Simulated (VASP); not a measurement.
Input of a VASP 6.6.1 run:

Contents of INCAR:

```
SYSTEM = NaTiO2
PREC     = Accurate       ! precision mode
ENCUT    = 520            ! plane-wave cutoff, eV
EDIFF    = 1E-7           ! SCF threshold, eV
ISMEAR   = 0              ! smearing method
SIGMA    = 0.05           ! smearing width, eV
LREAL    = .False.        ! projectors in reciprocal space
LASPH    = .True.         ! aspherical terms in the spheres
NELM     = 60             ! most SCF steps
ALGO     = Normal         ! electronic algorithm
ISIF     = 2              ! what is computed and relaxed
LWAVE    = .False.        ! write WAVECAR
LCHARG   = .True.         ! write CHGCAR
GGA      = PE             ! functional
LELF     = .True.         ! ELF
LVHAR    = .True.       
NBANDS   = 24             ! bands
```

Contents of KPOINTS:

```
Automatic mesh
0
Gamma
  10 10 10
  0 0 0
```

File POSCAR:

```
NaTiO2
1.0
    1.5065914500      0.8698309792      5.3990454898
   -1.5065914500      0.8698309792      5.3990454898
    0.0000000000     -1.7396619584      5.3990454898
Ti Na O
1 1 2
Direct
    0.5000000000      0.5000000000      0.5000000000
    0.0000000000      0.0000000000      0.0000000000
    0.2361963900      0.2361963900      0.2361963900
    0.7638036100      0.7638036100      0.7638036100
```

Potentials or basis: VASP PAW PBE potentials, release 54 (Ti_sv, Na_pv, O).

Command:

```console
$ cat potpaw_PBE.54/Ti_sv/POTCAR potpaw_PBE.54/Na_pv/POTCAR potpaw_PBE.54/O/POTCAR > POTCAR
$ mpirun -np 1 vasp_std > vasp.out
```

Task: What does it give for the largest force?

Result: 0.244 eV/Å.

Task: What does it give for the pressure?

Result: 2.3 GPa.

Stress tensor (GPa, compression positive):
```
0.19 0.00 0.00
0.00 0.19 0.00
0.00 0.00 6.52
```

Caveat: an odd number of electrons without spin polarisation forces a metal; a magnetic or distorted state may lie lower.

Run time: the PBE single point behind this (4 atoms in its input) took 5.2 min (wall time) on one MPI rank of Intel Xeon Platinum 8259CL (Skylake/Cascade Lake). The host was shared with other jobs, which can slow a run.
